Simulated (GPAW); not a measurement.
Runs of GPAW 26.7.0 on I. It takes space group Fmmm (No. 69, orthorhombic). Conventional cell: a = 4.384 Å, b = 4.731 Å, c = 7.820 Å, α = 90.00°, β = 90.00°, γ = 90.00°. Around I (site symmetry mmm) lie 4 I at 3.23 Å. 

```csv
task,level,potentials or basis,cell,optimizer,fmax,max steps,band path,band points,gap on the mesh (eV),pressure (GPa),relaxed volume (Å³/atom)
relaxation of cell and atoms,MS2,"GPAW PAW data sets (gpaw-data 1.2.1), pw",relaxed,BFGS,0.02 eV/Å,100,-,-,none,0.0,(a)
single point,TB-mBJ,"GPAW PAW data sets for LDA (gpaw-data 1.2.1), pw",as given,-,-,-,-,-,none,-,-
relaxation of cell and atoms,LDA,"the program's PAW data sets (release 1.2.1) made for this functional, pw",relaxed,FIRE,0.05 eV/Å,100,-,-,none,0.0,35.77
band structure,LDA,"PAW data sets generated in the run's folder for this functional, pw",as given,-,-,-,"GYCDXGZD1HC,C1Z,XH1,HY,LG",60,-,-2.1,-
```

Alike in all rows: no spin polarisation; k mesh 7 × 7 × 7; cutoff (eV) 600; smearing fermi-dirac 0.05 eV.

Estimate the missing entries.

(a) 40.35.

Caveats: an odd number of electrons without spin polarisation forces a metal; a magnetic or distorted state may lie lower; the real-space grid changes only in steps as the cell moves (some runs); the PAW data sets were made with another functional, which shifts forces and pressure a little (some runs); a model potential gives levels but no total energy (some runs); spin-orbit coupling is left out, which moves the levels of the heavy elements (some runs).

A k mesh can miss the band edges, and the runs leave out spin-orbit coupling on I.

A gap of «none» marks a metal or a gap under the smearing width.

Runs at the PBE level aren't shown here.

Wall time of the runs: LDA band structure, 44 s; TB-mBJ single point, 1.7 min; LDA cell relaxation, 6.7 min; MS2 cell relaxation, 16 min. They ran on one thread of Arm Neoverse V1. The times give a sense of scale, and aren't a controlled comparison. The hosts were shared with other jobs, which can slow a run.
